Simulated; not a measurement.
# TiAu: equation of state with LDA

Crystal: TiAu.

```
CELL_PARAMETERS angstrom
2.98648 0.00000 0.00000
-1.49324 2.58636 0.00000
0.00000 0.00000 4.55402
ATOMIC_POSITIONS crystal
Au 0.33333 0.66667 0.50000
Ti 0.00000 0.00000 0.00000
```

Measurements of this composition are mostly on another form, of space group No. 51.

| Property | Result |
| --- | --- |
| Program | unnamed code |
| Task | equation of state |
| Functional | LDA |
| Potentials or basis | built-in PAW |
| Cutoff | 420 eV |
| Density cutoff | 1680 eV |
| k mesh | 10 × 10 × 6 |
| Occupations | fermi-dirac, width 0.05 eV |
| Spin | no spin polarisation |

- Equilibrium volume: 16.15 Å³/atom (rough: see the caveat)
- Bulk modulus at fixed shape and positions: 165 GPa (rough)

Energy against volume, from the lowest point:
```
volume (Å³/atom)  energy (meV/atom)
          16.533               0.00
          16.884              11.25
          17.236              28.50
          17.588              51.04
          17.940              78.20
          18.291             109.40
          18.643             144.17
```

All runs of the series together: 25 s on 2 threads of Intel(R) Xeon(R) Processor @ 2.50GHz (Skylake/Cascade Lake), with other jobs on the host.

Caveat: the minimum lies near or beyond the end of the volumes run; the cell was scaled at fixed shape and fractional positions, which overstates the stiffness of a crystal with free parameters, most of all of layers and chains. Spin-orbit coupling is left out, which matters for the levels of Au.
